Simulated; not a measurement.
# KBa3: what symmetry allows forces and stress to be

```
K Ba
1.0
     0.00000    5.47384    5.47384
     5.26863    0.20521    5.26863
     5.47384    5.47384    0.00000
K Ba
1 3
Direct
  0.00269 0.99194 0.00269
  0.24236 0.27291 0.24236
  0.73358 0.79925 0.73358
  0.52137 0.43590 0.52137
```

Method: DFT PBE, scalar-relativistic, plane waves, PAW.

Cutoff 420 eV; k points 6×6×6 on the computed 4-atom cell (Γ-centred); Gaussian smearing, width 0.10 eV; no spin polarisation.

This distorted cell has space group R3m, with 6 operations.

**Question.** Without a calculation: in which directions can each atom feel a force?

**Answer.** A force must be left unchanged by every operation that keeps its atom in place, so it lies in the space that those operations leave fixed. Atoms that the group maps onto each other feel forces of one size.
| atom | site symmetry | operations at the site | equivalent to atom | allowed force (Cartesian) |
| --- | --- | --- | --- | --- |
| K1 | 3m | 6 | 1 | along (-0.58, 0.58, -0.58) |
| Ba2 | 3m | 6 | 2 | along (-0.58, 0.58, -0.58) |
| Ba3 | 3m | 6 | 3 | along (-0.58, 0.58, -0.58) |
| Ba4 | 3m | 6 | 4 | along (-0.58, 0.58, -0.58) |

That leaves 4 independent force components of 12, tied by 1 condition that the forces sum to zero, so 3 remain. A relaxation in this cell that keeps the symmetry moves the atoms in these directions alone.

**Question.** And the stress tensor?

**Answer.** It must be invariant under the point group, which leaves 2 independent components: xx = yy, xx = zz, yy = zz, yz = xy. Further linear relations between components hold in this frame.

**Question.** Do the computed values obey this?

**Answer.** Yes. Forces (eV/Å):
```
K1   0.112 -0.112  0.112
Ba2 -0.166  0.166 -0.166
Ba3 -0.457  0.457 -0.457
Ba4  0.510 -0.510  0.510
```

Stress (GPa, compression positive, xx yy zz yz xz xy): -0.64 -0.64 -0.64 -0.41 0.41 -0.41. The program imposes the same operations on density, forces and stress, so this confirms the analysis and is no independent test of the calculation.

Time and hardware: the PBE single point behind this (4 atoms in its input) took 20 s of wall time on one thread (processor not recorded). The program was a development build.
